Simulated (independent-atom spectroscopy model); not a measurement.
Na₃Sb: electron backscattering and penetration

Material: Na₃Sb, density 2.686 g/cm³ (from a cell in the Crystallography Open Database). Simulated by single-scattering Monte Carlo in a thick homogeneous target (6000 tracks per energy, so values carry statistical noise): Dirac partial-wave elastic cross sections of free atoms and continuous slowing down by the Joy-Luo formula, without straggling or secondary electrons. Tracks are followed down to 3 % of the beam energy or 100 eV, whichever is larger.

Beam tilt 30° from the normal.

```
beam (keV)  backscatter coefficient  mean exit energy / beam energy  depth holding 99 % of tracks (nm)  median deposition depth (nm)  radius holding 90 % of exits (nm)
         7                     0.34                            0.70                                620                           180                                370
        25                     0.37                            0.72                               4900                          1400                               2900
        50                     0.37                            0.71                              15000                          4600                               9500
```

Run: 1.8 s of CPU time on 1 thread of Intel(R) Xeon(R) Processor @ 2.60GHz (shared host), peak memory 0.87 GiB.
